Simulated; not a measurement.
Computed with DFT PBE, scalar-relativistic, plane waves, PAW. All cells share a 420 eV cutoff and Γ-centred k meshes spaced at most 0.3 Å⁻¹ (0.19 for metals, 2π included).

These are static lattice energies at zero pressure. Only the structures computed here compete, so a lower one can exist. The k mesh leaves about 4 meV/atom of noise in metals. Spin–orbit coupling is left out. No run is spin-polarised.

(1) Which of these relaxed structures of Bi₂Rh is the lowest in energy?
A.

```
Bi Rh
1.0
     5.22399    0.00000    0.00000
    -2.61199    4.52410    0.00000
     0.00000    0.00000    3.19082
Bi Rh
2 1
Direct
  0.33333 0.66667 0.50000
  0.66667 0.33333 0.50000
  0.00000 0.00000 0.00000
```

B.

```
Bi Rh
1.0
     7.01716    0.00000    0.00000
     0.00000    6.91321    0.00000
    -3.23573    0.00000    6.28008
Bi Rh
8 4
Direct
  0.34731 0.35808 0.17336
  0.65269 0.85808 0.32664
  0.65269 0.64192 0.82664
  0.34731 0.14192 0.67336
  0.14504 0.64195 0.37297
  0.85496 0.14195 0.12703
  0.85496 0.35805 0.62703
  0.14504 0.85805 0.87297
  0.27279 0.99874 0.28792
  0.72721 0.49874 0.21208
  0.72721 0.00126 0.71208
  0.27279 0.50126 0.78792
```

## Answers

(1) B. The P2_1/c (No. 14) one; the other lies 779 meV/atom higher.

Cost: 4 of the runs behind this (PBE cell relaxation) needed 10 to 97 s of wall time each, on 1 to 4 threads of Intel Xeon 6975P-C (Granite Rapids), where recorded. Launch command of the longest: `dft run input.yaml --threads 4 --pin off --max-ram 10240MiB --backend cpu --events-out ev --progress --plain --runs-dir out`. Some hosts were shared with other jobs. The program was a development build.
